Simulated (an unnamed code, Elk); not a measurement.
Volume dependence in ZrO₂ by APW+lo

```
Zr O
1.0
     3.59610    0.00000    0.00000
     0.00000    3.59610    0.00000
     0.00000    0.00000    5.17700
Zr O
2 4
Direct
  0.00000 0.00000 0.00000
  0.50000 0.50000 0.50000
  0.00000 0.50000 0.20300
  0.00000 0.50000 0.70300
  0.50000 0.00000 0.29700
  0.50000 0.00000 0.79700
```

Atom numbers follow the list: Zr1, Zr2, O3, O4, O5, O6.

The cell comes from COD entry 2300612, which wasn't checked; take it as a given geometry.

All numbers below come from Elk 11.2.3 with local patches, DFT, PBE, all-electron APW+lo, Dirac cores, scalar-relativistic bands.

Numerical set-up: a Γ-centred 6×6×4 k mesh, Fermi–Dirac smearing of 0.0136 eV, R·Kmax = 7.5 on the mean sphere radius, lmax = 10, no spin polarisation; the unnamed code's LAPW agrees with Elk's plain run of this crystal within 0.15 eV in the gap (where the two part, Elk's levels and gaps are left out).

Sphere radii are held at Zr 2.13, O 1.47 bohr in all runs.

```csv
run,gap on the k mesh (eV),sphere charge Zr1 (e),Vzz Zr1 (10²¹ V/m²),sphere charge O3 (e),Vzz O3 (10²¹ V/m²)
V/V(cell) = 0.94,4.21,36.726,4.99,6.850,1.14
V/V(cell) = 0.96,4.15,36.700,?,6.837,1.05
V/V(cell) = 0.98,4.09,36.676,4.80,6.824,0.96
V/V(cell) = 0.99,4.06,36.665,4.75,6.818,0.92
V/V(cell) = 1,4.03,36.654,4.70,6.812,0.88
V/V(cell) = 1.01,4.01,36.643,4.66,6.807,0.83
V/V(cell) = 1.02,3.98,36.633,4.61,6.801,0.79
V/V(cell) = 1.04,?,36.614,4.52,6.790,?
V/V(cell) = 1.06,3.84,36.595,4.44,6.779,0.62
```

Q: Give the missing entry: row "V/V(cell) = 1.04", column "gap on the k mesh (eV)".

A: 3.91.

Q: What belongs in the row "V/V(cell) = 0.96", column "Vzz Zr1 (10²¹ V/m²)"?

A: 4.89.

Q: What belongs in the row "V/V(cell) = 1.04", column "Vzz O3 (10²¹ V/m²)"?

A: 0.71.

Wall-clock times with 6 atoms in the input: unnamed code, 33 s on 2 threads of Intel Xeon 6975P-C (Granite Rapids). The hosts were shared, so the times are rough. The unnamed code was a development build.
